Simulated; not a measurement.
Does relaxation matter for the field gradients of NaCaBe2B2O6F?

Start: a measured structure from the Crystallography Open Database (COD), atoms as given.

Space group Cc (No. 9); a = 4.6232, b = 8.0080, c = 14.1820 Å.

```
site  Wyckoff  site symmetry       x       y       z
  Na       4a              1  0.1148  0.9996  0.1349
  Ca       4a              1  0.1040  0.0086  0.8877
 Be5       4a              1  0.5930  0.1585  0.0248
 Be7       4a              1  0.6030  0.1790  0.2485
  B9       4a              1  0.6180  0.8466  0.2787
 B11       4a              1  0.5950  0.8230  0.0001
 O13       4a              1  0.4768  0.9769  0.0037
 O15       4a              1  0.3883  0.2969  0.9795
 O17       4a              1  0.4255  0.6858  0.0115
 O19       4a              1  0.7410  0.9985  0.2721
 O21       4a              1  0.3219  0.8341  0.2651
 O23       4a              1  0.3001  0.2175  0.3023
   F       4a              1  0.5169  0.1880  0.1395
```

One atom of each set is listed; the run and its k-mesh use a cell of 26 atoms with edges of 4.62, 4.62, 14.18 Å.

The numbers come from a DFT calculation (PBE, plane waves and PAW, scalar-relativistic, 420 eV cutoff, Γ-centred 5×5×2 k-points, Fermi–Dirac smearing 0.02 eV).

The largest force at the start is 2.0 eV/Å. Relaxing the ions at fixed cell moves them by 0.088 Å at most (atom 19, O) and 0.058 Å rms.

```csv
site,moved (Å),first shell before,first shell after,V_zz before (10²¹ V/m²),η before
Na,0.045,"2 F at 2.40–2.54 Å, 6 O at 2.46–3.07 Å; also 6 Be at 2.99–3.20 Å, 5 O at 3.38–3.52 Å","2 F at 2.39–2.48 Å, 4 O at 2.45–2.51 Å",-1.10,0.39
Ca,0.014,6 O at 2.35–2.40 Å,6 O at 2.35–2.42 Å,-3.14,0.44
Be5,0.060,"3 O at 1.56–1.59 Å, 1 F at 1.68 Å","3 O at 1.59–1.61 Å, 1 F at 1.66 Å",0.61,0.16
B9,0.051,3 O at 1.35–1.39 Å,3 O at 1.37–1.39 Å,2.58,0.05
B11,0.038,3 O at 1.35–1.40 Å,3 O at 1.37–1.38 Å,2.57,0.10
O13,0.041,"1 B at 1.35 Å, 1 Be at 1.58 Å, angle 135°","1 B at 1.37 Å, 1 Be at 1.60 Å, angle 136°",-5.69,0.96
O15,0.074,"1 B at 1.40 Å, 1 Be at 1.59 Å, angle 126°","1 B at 1.38 Å, 1 Be at 1.61 Å, angle 122°",6.57,0.76
O19,0.088,"1 B at 1.35 Å, 1 Be at 1.62 Å, angle 131°","1 B at 1.38 Å, 1 Be at 1.59 Å, angle 131°",-5.74,0.85
O21,0.070,"1 B at 1.39 Å, 1 Be at 1.62 Å, angle 134°","1 B at 1.37 Å, 1 Be at 1.60 Å, angle 137°",6.22,0.78
O23,0.045,"1 B at 1.37 Å, 1 Be at 1.62 Å, angle 124°","1 B at 1.39 Å, 1 Be at 1.62 Å, angle 121°",6.37,0.91
F,0.065,"2 Be at 1.60–1.68 Å, angle 151°","2 Be at 1.66 Å, angle 149°",7.94,0.04
```

(1) How do the gradients change?

Answers

(1) 

| site | V_zz after | η after | change of V_zz |
| --- | --- | --- | --- |
| Na | -1.11 | 0.56 | -0.01 |
| Ca | -3.10 | 0.31 | +0.04 |
| Be5 | 0.52 | 0.24 | -0.09 |
| B9 | 2.55 | 0.04 | -0.03 |
| B11 | 2.57 | 0.01 | 0.00 |
| O13 | 6.24 | 0.96 | – |
| O15 | 6.11 | 0.85 | -0.46 |
| O19 | 5.91 | 0.95 | – |
| O21 | 6.41 | 0.93 | +0.19 |
| O23 | 6.32 | 0.82 | -0.05 |
| F | 8.01 | 0.01 | +0.07 |

The largest change of V_zz along a kept axis is on O15, from 6.57 to 6.11. The whole tensor moves most on O21, by 0.89 along its most changed direction. In per cent, |V_zz| changes by 0 on Na, -1 on Ca, -16 on Be, -1 to 0 on B, -7 to +3 on O, +1 on F (all sites that start above 0.5, bar those whose gradient vanishes or changes sign or whose main axis turns by over 40°). Where |V_zz| stays above 0.1 and the axes keep their order, η moves most on Na, from 0.39 to 0.56. On O19, O13 the largest principal value lies along another axis in the second run, so the two V_zz can't be compared directly. The table leaves out 2 of the 13 sites, with |V_zz| up to 6.15; their tensors move by 0.58 at most along any direction. The statements above cover all sites.

Cost: of two timed runs behind this (inputs of 26 atoms), the shorter needed 31 s of wall time and the longer 2.9 min, on one thread of Intel Xeon Platinum 8559C (Emerald Rapids). Launch command: `dft run input.yaml --threads 1 --pin off --max-ram 3072MiB --backend cpu --events-out ev --progress --plain --runs-dir out`. The hosts were shared, so the times are rough. The program was a development build.
